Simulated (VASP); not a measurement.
Here is a VASP 6.6.1 calculation.

The input INCAR:

```
SYSTEM = BP
  PREC = Accurate
  ENCUT = 520
  EDIFF = 1E-8
  ISMEAR = 0
  SIGMA = 0.01
  LREAL = .FALSE.
  LASPH = .TRUE.
  NELM = 100
  ALGO = Normal
  ISIF = 2
  LWAVE = .FALSE.
  LCHARG = .FALSE.
  GGA = PS
  LEFG = .TRUE.
  NBANDS = 16
```

KPOINTS

```
regular mesh
0
G
  12 12 6
  0 0 0
```

POSCAR

```
BP
1.0
    3.1792999980      0.0000000000      0.0000000000
   -1.5896499990      2.7533545645      0.0000000000
    0.0000000000      0.0000000000      5.2744374090
B P
2 2
Direct
    0.6666666667      0.3333333333      0.5004522514
    0.3333333333      0.6666666667      0.0004522514
    0.6666666667      0.3333333333      0.8745477486
    0.3333333333      0.6666666667      0.3745477486
```

Potentials or basis: VASP PAW PBE potentials, release 64 (B, P).

The run is started by

```console
$ cat potpaw_PBE.64/B/POTCAR potpaw_PBE.64/P/POTCAR > POTCAR
$ mpirun -np 1 vasp_std > vasp.out
```

Question: Predict the pressure.

Answer: 0.1 GPa.

Question: Estimate the band gap on the k mesh.

Answer: 0.82 eV, indirect (least direct gap 2.68 eV).

Electric field gradients, principal values (V/Å²):
| atom | Vxx | Vyy | Vzz |
| --- | --- | --- | --- |
| 1 B | -0.744 | -0.744 | 1.489 |
| 2 B | -0.744 | -0.744 | 1.489 |
| 3 P | -2.756 | -2.756 | 5.512 |
| 4 P | -2.756 | -2.756 | 5.512 |

Caveat: the PAW data sets were made with another functional, which shifts forces and pressure a little. A k mesh can miss the band edges.

Run time: the VASP run behind this (4 atoms in its input) took 25 s (wall time) on one MPI rank of Intel Xeon Platinum 8488C (Sapphire Rapids). The host was shared, so the time is rough.
